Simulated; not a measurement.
# CuCl: stress in a strained cell

Aim: deform CuCl (equal xy, yz and zx engineering shear strains of -2 %) and compute stress, forces and field gradients with LAPW, PAW and all-electron datasets made for the crystal.

Computed with an electronic-structure code (DFT LDA, scalar-relativistic, unless a step's input says otherwise).

## 1. Starting point

Symmetry: F-43m, No. 216, cubic system. Conventional cell: a = 5.420 Å, b = 5.420 Å, c = 5.420 Å, α = 90.00°, β = 90.00°, γ = 90.00°. Cu (site symmetry -43m) is surrounded by 4 Cl at 2.35 Å. Cl (site symmetry -43m) has 4 Cu at 2.35 Å as nearest neighbours.

As a file:

```
CELL_PARAMETERS angstrom
0.00000 2.71010 2.71010
2.71010 0.00000 2.71010
2.71010 2.71010 0.00000
ATOMIC_POSITIONS crystal
Cu 0.00000 0.00000 0.00000
Cl 0.75000 0.75000 0.75000
```

Atoms are numbered in the order of the input: Cu1, Cl2.

## 2. The deformed structure

Space group F-43m before, R3m after.

## 3. Full-potential LAPW

Contents of input.yaml:

```yaml
crystal:
  lattice:
    - [-0.054202, 2.682999, 2.682999]
    - [2.682999, -0.054202, 2.682999]
    - [2.682999, 2.682999, -0.054202]
  atoms:
    - { symbol: Cu, position: [0.0, 0.0, 0.0] }
    - { symbol: Cl, position: [0.75, 0.75, 0.75] }
kpoints:
  mp_grid: { grid: [13, 13, 13] }
  band_path:
    path:
      - [0.0, 0.0, 0.0]
      - [0.5, 0.5, 0.5]
      - [0.2551801333, 0.5, 0.7448198667]
      - [-0.2551801333, 0.2551801333, 0.5]
      - [0.0, 0.0, 0.5]
      - [0.0, 0.0, 0.0]
      - [-0.3775900666, 0.0, 0.3775900666]
      - [0.0, 0.3775900666, 0.6224099334]
      - [0.0, 0.5, 0.5]
    npoints: 5
scf:
  occupations: { method: fermi_dirac, width: 0.05 }
hamiltonian:
  xc: lda
  pseudopotentials: { kind: all_electron, lapw: { basis_error: 0.00025 } }
output:
  forces: true
  stress: true
  eigenvalues: true
```

Run with:

```console
$ dft run input.yaml --threads 1 --pin off --max-ram 3072MiB --backend cpu --events-out ev --progress --plain --runs-dir out
```

## 4. PAW on the default files

Contents of input.yaml:

```yaml
crystal:
  lattice:
    - [-0.054202, 2.682999, 2.682999]
    - [2.682999, -0.054202, 2.682999]
    - [2.682999, 2.682999, -0.054202]
  atoms:
    - { symbol: Cu, position: [0.0, 0.0, 0.0] }
    - { symbol: Cl, position: [0.75, 0.75, 0.75] }
kpoints:
  mp_grid: { grid: [13, 13, 13] }
scf:
  occupations: { method: fermi_dirac, width: 0.05 }
hamiltonian:
  xc: lda
  pseudopotentials: { kind: paw }
output:
  forces: true
  stress: true
  eigenvalues: true
  efg: { contact_densities: true }
```

## 5. All-electron PAW on datasets made for the crystal

Changes to input.yaml since step 4:

```diff
@@ -14,3 +14,3 @@
   xc: lda
-  pseudopotentials: { kind: paw }
+  pseudopotentials: { kind: all_electron, datasets: crystal }
 output:
```

(Steps that only read results are left out.)

What does the calculation give? Wanted: pressure; largest shear or deviatoric stress.

**Answer**, as computed:

| quantity | value |
| --- | --- |
| pressure | LAPW -6.47, PAW -6.49, crystal datasets -6.47 GPa |
| largest shear or deviatoric stress (LAPW) | 0.68 GPa |

**Reading.** The largest part of the stress beyond the pressure is 0.68 GPa in size; the atoms are carried along and not relaxed. No run of the undeformed cell stands beside it, so the pressure holds what the given cell had before the change. PAW: stress within 0.02 GPa of LAPW, forces within 1 meV/Å. Crystal datasets: stress within 0.01 GPa of LAPW, forces within 1 meV/Å.

Run times: 3 timed runs behind this (inputs of 2 atoms) needed 14 to 97 s of wall time each, on one thread of Arm Neoverse V2. The hosts were shared, so the times are rough. The program was a development build.
